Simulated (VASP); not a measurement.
Write the native input for VASP 6.6.1 that does the following.

```
Task                   : single point
Functional             : PBEsol
Potentials or basis    : VASP PAW PBE potentials, release 64 (Ta_pv, Ru_pv)
Cutoff                 : 520 eV
k mesh                 : 18 × 18 × 12
Occupations            : gaussian, width 0.15 eV
Spin                   : no spin polarisation
Dipole correction      : no
Further INCAR settings : ALGO = Fast; EDIFF = 1e-07; NBANDS = 20
```

The structure of TaRu lies in POSCAR:

```
TaRu
1.0
    1.6541220000     -2.1659920250      0.0000000000
    1.6541220000      2.1659920250      0.0000000000
    0.0000000000      0.0000000000      4.1624230000
Ta Ru
1 1
Direct
    0.5000000000      0.5000000000      0.5000000000
    0.0000000000      0.0000000000      0.0000000000
```

The cell comes from a database or a generator and needn't be the stable form of this composition.

The cell isn't the ideal one: strain -0.0750 x Voigt [0, 1, 0, 0, 0, 0], atoms carried along.

These files were run (other wordings do the same):

INCAR

```
  ALGO = Fast
  EDIFF = 1E-7
  ENCUT = 520
  GGA = PS
  ISIF = 2
  ISMEAR = 0
  LASPH = True
  LCHARG = False
  LREAL = False
  LWAVE = False
  NBANDS = 20
  NELM = 80
  PREC = Accurate
  SIGMA = 0.15
```

KPOINTS

```
k-points
0
Gamma
  18 18 12
```

Potentials or basis: VASP PAW PBE potentials, release 64 (Ta_pv, Ru_pv).

Command:

```bash
$ cat potpaw_PBE.64/Ta_pv/POTCAR potpaw_PBE.64/Ru_pv/POTCAR > POTCAR
$ mpirun -np 1 vasp_std > vasp.out
```

Results of the run:

```
Pressure               : 10.9 GPa
Band gap on the k mesh : none (metal or under the smearing width)
```

Caveat: the PAW data sets were made with another functional, which shifts forces and pressure a little.

It took 5.5 min on 1 thread of Intel(R) Xeon(R) Platinum 8259CL CPU @ 2.50GHz (Skylake/Cascade Lake), on a shared host, peak memory 0.46 GiB.
